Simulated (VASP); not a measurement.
# CrAgS2 (R3m) in VASP: single point with PBE

Aim: the single point of CrAgS2 with PBE.

Everything below comes from runs of VASP 6.6.1. Logs are shortened: lines on timing, memory, paths and dates and some standing lists are left out, and cuts for length are marked.

## 1. The structure

The structure is trigonal, space group R3m (No. 160). The conventional cell has a = 3.497 Å, b = 3.497 Å, c = 20.481 Å, α = 90.00°, β = 90.00°, γ = 120.00°. Ag (site symmetry 3m) is surrounded by 4 S at 2.36 to 2.71 Å. Cr (site symmetry 3m) is surrounded by 6 S at 2.39 to 2.45 Å. Around S (site symmetry 3m) lie 3 Cr at 2.45 Å and 3 Ag at 2.71 Å. S (site symmetry 3m) has 1 Ag at 2.36 Å and 3 Cr at 2.39 Å as nearest neighbours.

## 2. Single point, PBE, collinear spin, typed start

INCAR

```
PREC     = Accurate       # precision mode
ENCUT    = 520            # plane-wave cutoff, eV
EDIFF    = 1E-7           # SCF threshold, eV
ISMEAR   = -1             # smearing method
SIGMA    = 0.05           # smearing width, eV
LREAL    = False          # projectors in reciprocal space
LASPH    = True           # aspherical terms in the spheres
NELM     = 150            # most SCF steps
ALGO     = Normal         # electronic algorithm
ISIF     = 2              # what is computed and relaxed
LWAVE    = False          # write WAVECAR
LCHARG   = False          # write CHGCAR
ISPIN    = 2              # spin polarisation
MAGMOM   = 0 4.5 0 0      # initial moments
LORBIT   = 11             # projections on sites
LMAXMIX  = 4              # l up to which the mixer works
GGA      = PE             # functional
NBANDS   = 30             # bands
```

KPOINTS

```
Automatic mesh
0
Gamma
  9 9 9
```

POSCAR

```
CrAgS2
1.0
    1.7487000000      1.0096124157      6.8270000000
   -1.7487000000      1.0096124157      6.8270000000
    0.0000000000     -2.0192248315      6.8270000000
Ag Cr S
1 1 2
Direct
    0.8440000000      0.8440000000      0.8440000000
    0.0000000000      0.0000000000      0.0000000000
    0.2659000000      0.2659000000      0.2659000000
    0.7287000000      0.7287000000      0.7287000000
```

Potentials or basis: VASP PAW PBE potentials, release 64 (Ag, Cr_pv, S).

Command:

```
$ cat potpaw_PBE.64/Ag/POTCAR potpaw_PBE.64/Cr_pv/POTCAR potpaw_PBE.64/S/POTCAR > POTCAR
$ mpirun -np 1 vasp_std > vasp.out
```

OUTCAR:

```text
PREC = Accurate
   ENCUT = 520
   EDIFF = 1E-7
   ISMEAR = -1
   LREAL = False
   LASPH = True
   NELM = 150
   ISIF = 2
   ISPIN = 2
   LORBIT = 11
   GGA = PE

 ion  position               nearest neighbor table
   1  0.844  0.844  0.844-   4 2.36   3 2.71   3 2.71   3 2.71   2 3.20
   2  0.000  0.000  0.000-   4 2.39   4 2.39   4 2.39   3 2.45   3 2.45   3 2.45   1 3.20
   3  0.266  0.266  0.266-   2 2.45   2 2.45   2 2.45   1 2.71   1 2.71   1 2.71
   4  0.729  0.729  0.729-   1 2.36   2 2.39   2 2.39   2 2.39

  LATTYP: Found a trigonal (rhomboedric) cell.
 ALAT       =     7.1193537572
 COS(alpha) =     0.8793355135

  Lattice vectors:

 A1 = (   1.7487000000,   1.0096124157,   6.8270000000)
 A2 = (  -1.7487000000,   1.0096124157,   6.8270000000)
 A3 = (   0.0000000000,  -2.0192248315,   6.8270000000)

Analysis of symmetry for initial positions (statically):
=====================================================================
 Subroutine PRICEL returns:
 Original cell was already a primitive cell.

 Routine SETGRP: Setting up the symmetry group for a
 trigonal (rhombohedral) supercell.

 Subroutine GETGRP returns: Found  6 space group operations
 (whereof  6 operations were pure point group operations)
 out of a pool of 12 trial point group operations.

The static configuration has the point symmetry C_3v.

Analysis of symmetry for dynamics (positions and initial velocities):
=====================================================================
 Subroutine PRICEL returns:
 Original cell was already a primitive cell.

 Routine SETGRP: Setting up the symmetry group for a
 trigonal (rhombohedral) supercell.

 Subroutine GETGRP returns: Found  6 space group operations
 (whereof  6 operations were pure point group operations)
 out of a pool of 12 trial point group operations.

The dynamic configuration has the point symmetry C_3v.

Analysis of structural, dynamic, and magnetic symmetry:
=====================================================================
 Subroutine PRICEL returns:
 Original cell was already a primitive cell.

 Routine SETGRP: Setting up the symmetry group for a
 trigonal (rhombohedral) supercell.

 Subroutine GETGRP returns: Found  6 space group operations
 (whereof  6 operations were pure point group operations)
 out of a pool of 12 trial point group operations.

The overall configuration has the point symmetry C_3v.

 Subroutine INISYM returns: Found  6 space group operations
[... 128 lines left out ...]
   AEXX    =    0.0000 exact exchange contribution
   IVDW    =     0    specifies the selected vdW correction
   LEPSILON=     F    determine dielectric tensor
   LRPA    =     F    only Hartree local field effects (RPA)
 spin polarized calculation
  energy-cutoff  :      520.00
  volume of cell :       72.32
 maximum number of plane-waves:      1987
 NGX is ok and might be reduce to    54
   NGX = 27   NGY = 27   NGZ = 27

 number of electron      34.9999998 magnetization       2.9999505

 Free energy of the ion-electron system (eV)
  ---------------------------------------------------
  ext. energy  EPLUGINS =         0.00000000
  ---------------------------------------------------
  free energy    TOTEN  =       -22.39101935 eV

  energy without entropy =      -22.39099686  energy(sigma->0) =      -22.39100811

 E-fermi :   6.4872     XC(G=0): -10.6532

 val. band max:        6.0918588189   @ k =  -0.1111   0.1111   0.0000
 cond. band min:       6.8413095566   @ k =  -0.4444  -0.4444   0.1111
 fundamental gap:      0.7494507376
 Fermi energy:         6.4871910156

 spin component 1

 k-point     1 :       0.0000    0.0000    0.0000
  band No.  band energies     occupation
      1     -37.9512      1.00000
      2     -37.9172      1.00000
      3     -37.9172      1.00000
      4      -8.0041      1.00000
      5      -6.5910      1.00000
      6      -0.2677      1.00000
[... 757 lines left out ...]
     28      15.7053      0.00000
     29      16.5836      0.00000

 [... further k-points ...]

 spin component 2

 k-point     1 :       0.0000    0.0000    0.0000
  band No.  band energies     occupation
      1     -35.0892      1.00000
      2     -35.0027      1.00000
      3     -35.0027      1.00000
      4      -7.9502      1.00000
      5      -6.6165      1.00000
      6      -0.0064      1.00000
[... 757 lines left out ...]
     28      16.1513      0.00000
     29      16.7562      0.00000

 [... further k-points ...]

 [bands above 29 left out]

------------------------ aborting loop because EDIFF is reached ----------------------------------------

  FORCE on cell =-STRESS in cart. coord.  units (eV):
  Direction    XX          YY          ZZ          XY          YZ          ZX
  --------------------------------------------------------------------------------------
  -------------------------------------------------------------------------------------
  Total        0.4691773      0.4691773      0.4383548      0.0000000     -0.0000000      0.0000000
  in kB       10.3943275     10.3943275      9.7114747      0.0000000     -0.0000000      0.0000000
  external PRESSURE =      10.1667099 kB  Pullay stress =       0.0000000 kB

 VOLUME and BASIS-vectors are now :
 -----------------------------------------------------------------------------
  energy-cutoff  :      520.00
  volume of cell :       72.32
      direct lattice vectors                 reciprocal lattice vectors
     1.748700000  1.009612416  6.827000000     0.285926688  0.165079851  0.048825741
    -1.748700000  1.009612416  6.827000000    -0.285926688  0.165079851  0.048825741
     0.000000000 -2.019224831  6.827000000     0.000000000 -0.330159701  0.048825741

 POSITION                                       TOTAL-FORCE (eV/Angst)
 -----------------------------------------------------------------------------------
      0.00000     -0.00000     17.28596         0.000000     -0.000000      0.390366
      0.00000      0.00000      0.00000         0.000000      0.000000     -0.079920
      0.00000     -0.00000      5.44590         0.000000     -0.000000      0.218677
      0.00000     -0.00000     14.92450         0.000000      0.000000     -0.529123
 -----------------------------------------------------------------------------------
    total drift:                               -0.000000     -0.000000     -0.000217

  FREE ENERGIE OF THE ION-ELECTRON SYSTEM (eV)
  ---------------------------------------------------
  free  energy   TOTEN  =       -22.3910193492 eV

  energy  without entropy=      -22.3909968636  energy(sigma->0) =      -22.39100811

 total charge

# of ion       s       p       d       tot
------------------------------------------
    1        0.330   0.237   9.242   9.809
    2        0.278   6.274   4.083  10.635
    3        1.330   2.390   0.000   3.720
    4        1.326   2.407   0.000   3.733
--------------------------------------------------
tot          3.263  11.308  13.326  27.897

 magnetization (x)

# of ion       s       p       d       tot
------------------------------------------
    1        0.012   0.006   0.001   0.018
    2        0.039   0.035   2.804   2.878
    3        0.000  -0.033   0.000  -0.033
    4       -0.005  -0.071   0.000  -0.076
--------------------------------------------------
tot          0.046  -0.063   2.804   2.787
```

OSZICAR:

```text
N       E                     dE             d eps       ncg     rms          rms(c)
DAV:   1     0.281112490152E+03    0.28111E+03   -0.17060E+04 10328   0.112E+03
DAV:   2    -0.783109002256E+01   -0.28894E+03   -0.27309E+03 10844   0.305E+02
DAV:   3    -0.237565950164E+02   -0.15926E+02   -0.15682E+02 12436   0.768E+01
DAV:   4    -0.239992005667E+02   -0.24261E+00   -0.24210E+00 12090   0.966E+00
DAV:   5    -0.240037544780E+02   -0.45539E-02   -0.45531E-02 13128   0.135E+00    0.186E+01
DAV:   6    -0.228474335147E+02    0.11563E+01   -0.92638E+00 11642   0.319E+01    0.135E+01
DAV:   7    -0.225555398204E+02    0.29189E+00   -0.49680E+00 11748   0.328E+01    0.841E+00
DAV:   8    -0.223873229853E+02    0.16822E+00   -0.55681E-01 11826   0.766E+00    0.388E+00
DAV:   9    -0.223877657289E+02   -0.44274E-03   -0.97197E-02 12588   0.222E+00    0.136E+00
DAV:  10    -0.223897266507E+02   -0.19609E-02   -0.21259E-02 11442   0.162E+00    0.372E-01
DAV:  11    -0.223909244003E+02   -0.11977E-02   -0.39266E-03 11728   0.430E-01    0.180E-01
DAV:  12    -0.223909817860E+02   -0.57386E-04   -0.41181E-04 12046   0.179E-01    0.121E-01
DAV:  13    -0.223910010415E+02   -0.19256E-04   -0.37609E-05 13128   0.473E-02    0.612E-02
DAV:  14    -0.223910179306E+02   -0.16889E-04   -0.20973E-05 11460   0.298E-02    0.172E-02
DAV:  15    -0.223910190414E+02   -0.11108E-05   -0.33553E-06 12754   0.182E-02    0.785E-03
DAV:  16    -0.223910192953E+02   -0.25395E-06   -0.50196E-07 11900   0.425E-03    0.273E-03
DAV:  17    -0.223910193492E+02   -0.53856E-07   -0.77378E-08  9104   0.192E-03
   1 F= -.22391019E+02 E0= -.22391008E+02  d E =-.224856E-04  mag=     3.0000
```

It took 17 min on 1 thread of AMD EPYC 9R45 (Zen 5), shared host; peak memory 0.66 GiB.

Results:

- Free energy: -22.3910 eV
- Pressure: 1.0 GPa
- Largest force: 0.529 eV/Å
- Band gap on the k mesh: 0.75 eV, indirect (least direct gap 0.89 eV)
- Net moment: 3.00 μB per cell
- Site moments: Ag +0.02; Cr +2.88; S -0.03, -0.08 μB
- Valence electrons inside the program's atomic spheres: Ag 9.81; Cr 10.63; S 3.72, 3.73

Forces in eV/Å, atoms in the order of the input:
```
Ag   0.000  0.000  0.390
Cr   0.000  0.000 -0.080
S    0.000  0.000  0.219
S    0.000  0.000 -0.529
```

Levels at points of the mesh, in eV from the valence-band top:
Spin up:
```csv
k point,band 15,band 16,band 17,band 18,band 19,band 20,band 21,band 22,band 23,band 24
"(0.00, 0.00, 0.00)",-1.29,-1.29,-1.15,-0.14,-0.14,2.07,2.27,2.27,5.68,5.93
```
Spin down:
```tsv
k point	band 12	band 13	band 14	band 15	band 16	band 17	band 18	band 19	band 20	band 21
(0.00, 0.00, 0.00)	-2.64	-2.64	-1.34	-0.17	-0.17	1.15	1.42	1.42	2.67	3.37
```

Caveat: an odd mesh through Γ misses points on the zone boundary, where band edges often lie; a cell with one magnetic atom can't hold antiferromagnetic order, which such compounds often take.
